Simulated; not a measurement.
C2H4 on a (110) slab of ZnSe (F-43m (No. 216)), 4 planes, outer planes ZnSe (top) and ZnSe (bottom), 1 a cell of 45.2 Å², relaxed and still whole (its atoms last):

```
CELL_PARAMETERS angstrom
7.99728 0.00000 0.00000
0.00000 5.65493 0.00000
0.00000 0.00000 26.42216
ATOMIC_POSITIONS crystal
Zn 0.25000 0.50000 0.30278
Zn 0.75000 0.50000 0.30278
Se 0.50000 0.25000 0.30278
Se 0.00000 0.25000 0.30278
Zn 0.50000 0.00000 0.37844
Zn 0.00000 0.00000 0.37844
Se 0.75000 0.75000 0.37844
Se 0.25000 0.75000 0.37844
Zn 0.75370 0.50509 0.45751
Zn 0.24679 0.50214 0.45671
Se 0.99988 0.24835 0.45520
Se 0.50053 0.25715 0.45376
Zn 0.00188 0.95682 0.52207
Zn 0.49968 0.93331 0.51124
Se 0.25264 0.72509 0.53548
Se 0.74794 0.73175 0.53593
C 0.03853 0.07585 0.61915
C 0.96112 0.25883 0.59679
H 0.96953 0.92202 0.63282
H 0.17343 0.07506 0.62508
H 0.03086 0.41352 0.58401
H 0.82591 0.26333 0.59156
```

Level of theory: DFT PBE+D3(BJ), scalar-relativistic, plane waves, PAW. Settings: cutoff 420 eV, Γ-centred mesh 2×3×1 on the computed 22-atom cell, Gaussian smearing of 0.05 eV; no spin polarisation. A dipole correction removes the field between periodic images along c.

It binds with 0.48 eV a molecule against the clean slab and the free molecule (no zero-point or thermal terms); its shortest contact is C–Zn 2.63 Å. Take first-order desorption with no barrier to adsorption, no reaction on the face and an assumed prefactor of 10^13 s⁻¹.

Problem. How long does a molecule stay at 473 K?

Solution. τ = ν⁻¹·exp(E/k_BT) with k_BT = 0.0408 eV: E/k_BT = 11.8, so τ ≈ 1×10^-8 s. At about one hit a site a second (10⁻⁶ mbar) the coverage is near τ × 1 s⁻¹, so a layer needs roughly 8×10^1 mbar.

Problem. Where does its peak lie in a desorption experiment heated at 5 K/s?

Solution. The peak obeys E/(k_B·T_p²) = (ν/β)·exp(−E/k_BT_p). Solving gives T_p ≈ 185 K (E/k_BT_p = 30.1). An error of 0.1 eV in E moves it by about 39 K, and larger molecules have larger prefactors, which lowers it.

Problem. Is this physisorption or chemisorption?

Solution. The tightest contact, C–Zn 2.63 Å, is 1.33 times the sum of covalent radii, and deformation and lateral interaction add up to +0.08 eV; about 0.03 e cross the plane between them. It lies between the two: closer or more distorted than a van der Waals contact, longer than a covalent bond.

The clean reference is an ideal cut relaxed in this small cell. Real faces with dangling bonds reconstruct or are passivated, and a lower clean face would weaken the binding, shorten τ and lower T_p.

Wall-clock times, where recorded: PBE+D3(BJ) cell relaxation (2 atoms), 17 s; PBE+D3(BJ) single point (3 runs, 6 to 22 atoms), 2.5 to 33 s each; PBE+D3(BJ) relaxation (4 runs, 6 to 22 atoms), 10 s to 14 min each. They ran on 4 threads of various Arm Neoverse and Intel Xeon processors. Launch command of the longest: `dft run input.yaml --threads 4 --pin off --max-ram 10240MiB --backend cpu --events-out ev --progress --plain --runs-dir out`. This isn't a like-for-like benchmark. The hosts were shared with other jobs. The program was a development build.
